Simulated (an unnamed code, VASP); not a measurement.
## LuH2: VASP beside the unnamed code

```
CELL_PARAMETERS angstrom
0.00000 2.49460 2.49460
2.49460 0.00000 2.49460
2.49460 2.49460 0.00000
ATOMIC_POSITIONS crystal
Lu 0.00000 0.00000 0.00000
H 0.25000 0.25000 0.25000
H 0.75000 0.75000 0.75000
```

Alike in both runs: task electric field gradients; functional PBE; k mesh 3 × 3 × 3; occupations fermi-dirac, width 0.05 eV; no spin polarisation.

```csv
,VASP,unnamed code
version,VASP 6.6.1,unnamed code
potentials or method,"VASP PAW PBE potentials, release 64 (Lu, H)","PAW with the unnamed code's default frozen-core files, scalar-relativistic"
plane-wave cutoff (eV),520,420
valence electrons in the cell,27,27
```

VASP gave:

```
pressure (GPa)                                                 : 2.9
Vzz of the field gradient on the site that differs most (V/Å²) : 0.0
```

Problem. What did the unnamed code give for the same quantities?

Solution. Pressure (GPa): 2.6; Vzz of the field gradient on the site that differs most (V/Å²): 0.0.

The unnamed code warned: «gradients_without_spin_orbit».

Caveats: the k mesh is coarse (spacing up to 0.73 Å⁻¹), so the values aren't converged. The runs have no spin-orbit coupling, so splittings on Lu are missing.

Time and hardware:

- unnamed code: 1.9 s of wall time on 1 thread of an Arm Neoverse V2, started by `dft run input.yaml --threads 1 --pin off --max-ram 4096MiB --backend cpu --events-out ev --progress --plain --runs-dir out`.

Each time is that of a single run on a host shared with other jobs, which can slow it. A time includes anything else that the run computed. The unnamed code was a development build.
